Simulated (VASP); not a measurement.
The system is SiO2.

```
Si O
1.0
     4.94479    0.00000    0.00000
    -2.47240    4.28232    0.00000
     0.00000    0.00000    5.43951
Si O
3 6
Direct
  0.53075 0.00000 0.33333
  0.00000 0.53075 0.66667
  0.46925 0.46925 0.00000
  0.41256 0.14393 0.11779
  0.85607 0.26863 0.45113
  0.73137 0.58744 0.78446
  0.14393 0.41256 0.88221
  0.26863 0.85607 0.54887
  0.58744 0.73137 0.21554
```

Base run:

```yaml
Program: VASP 6.6.1
Functional: PBEsol
Potentials_or_basis: VASP PAW PBE potentials, release 64 (Si, O)
Cutoff: 520 eV
k_mesh: 6 × 6 × 4
Occupations: gaussian, width 0.02 eV
Spin: no spin polarisation
```

Its results: band gap on the k mesh 5.72 eV, indirect (least direct gap 6.03 eV).

Task: The run is repeated on the same cell with these changes: functional from PBEsol to TB-mBJ. What comes out?

Result: Band gap on the k mesh 8.40 eV, indirect (least direct gap 8.62 eV).

Caveats: the cell was measured hot, at 923 K.

Wall time of the runs with 9 atoms in the input: PBEsol band structure, 3.2 min; TB-mBJ band structure, 11 min. They ran on one MPI rank of AMD EPYC 9R14 (Zen 4). The times give a sense of scale, and aren't a controlled comparison. The hosts were shared with other jobs, which can slow a run.
